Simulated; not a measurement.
**Cs2O**

The computed numbers are results of PBE, scalar-relativistic (no spin polarisation) in a plane-wave PAW code at 420 eV, 10×10×10 k-mesh, Gaussian smearing of 0.05 eV; PAW files: the program's generated set soft_2.

```
Cs O
1.0
     2.12564    1.22724    7.53091
    -2.12564    1.22724    7.53091
     0.00000   -2.45447    7.53091
Cs O
2 1
Direct
  0.26627 0.26627 0.26627
  0.73373 0.73373 0.73373
  0.00000 0.00000 0.00000
```

The chain of runs began from a cell as deposited in COD, expanded in volume. The relaxation kept the space group but changed the cell's proportions, one axis by 12 % at equal volume, so the results may not describe the measured structure. The database's entry of this formula in the relaxed cell's space group, R-3m, has axes of 4.256 × 4.256 × 18.990 Å and 33.10 Å³/atom (1963), the relaxed one 4.251 × 4.251 × 22.593 Å and 39.29.

Cell and atoms are those of this level's equilibrium.

Path: Γ–T–H2 | H0–L–Γ–S0 | S2–F–Γ, with Γ = (0.000, 0.000, 0.000), T = (0.500, 0.500, 0.500), H2 = (0.816, 0.184, 0.500), H0 = (0.500, -0.184, 0.184), L = (0.500, 0.000, 0.000), S0 = (0.342, -0.342, 0.000), S2 = (0.658, 0.000, 0.342), F = (0.500, 0.000, 0.500) in reciprocal vectors of the calculation's cell.

**Question.** Is it a metal or an insulator, and if it has a gap, where are the band edges on this path?

**Answer.** An insulator with a gap of 0.54 eV on the path, the valence band topping at L and the conduction band bottoming at Γ; the smallest direct gap is 1.02 eV.

Levels between -3 and 5 eV from the Fermi level at the path's named points:
| point | below E_F (eV) | above E_F (eV) |
| --- | --- | --- |
| Γ | -1.07 -0.75 -0.75 | 0.27 3.32 4.09 4.93 4.93 |
| T | -1.14 -0.75 -0.75 | 1.04 2.44 3.78 |
| H2 and H0 | -0.52 -0.42 -0.36 | 2.70 2.81 2.99 4.50 4.76 |
| L | -0.73 -0.48 -0.27 | 2.39 2.55 3.42 3.85 4.75 |
| S0 and S2 | -0.50 -0.44 -0.36 | 2.70 2.80 3.04 4.53 4.67 |
| F | -0.78 -0.50 -0.32 | 1.95 2.58 2.70 4.62 |

Formal charges Cs⁺, O²⁻ balance and leave closed shells on every ion, so a band insulator is expected, and the gap is 0.54 eV.

Within 0.6 eV of the edges the projected states are 93 % O 2p at the top of the valence band and 72 % Cs 6s at the bottom of the conduction band. Crossing the gap moves an electron from the anion's filled p shell to the metal's empty orbitals, as in polar semiconductors.

Kohn–Sham gaps of semilocal functionals lie under measured ones, often by a third or more. No spin–orbit coupling, a notable omission for heavy elements.

Cost: the PBE single point behind this (3 atoms in its input) took 43 s (wall time) on 2 threads of Arm Neoverse V2, with a peak memory of 0.81 GiB. Command: `dft run input.yaml --threads 2 --pin off --max-ram 2662MiB --backend cpu --events-out ev --progress --plain --runs-dir out`. The host was shared with other jobs. The program was a development build.
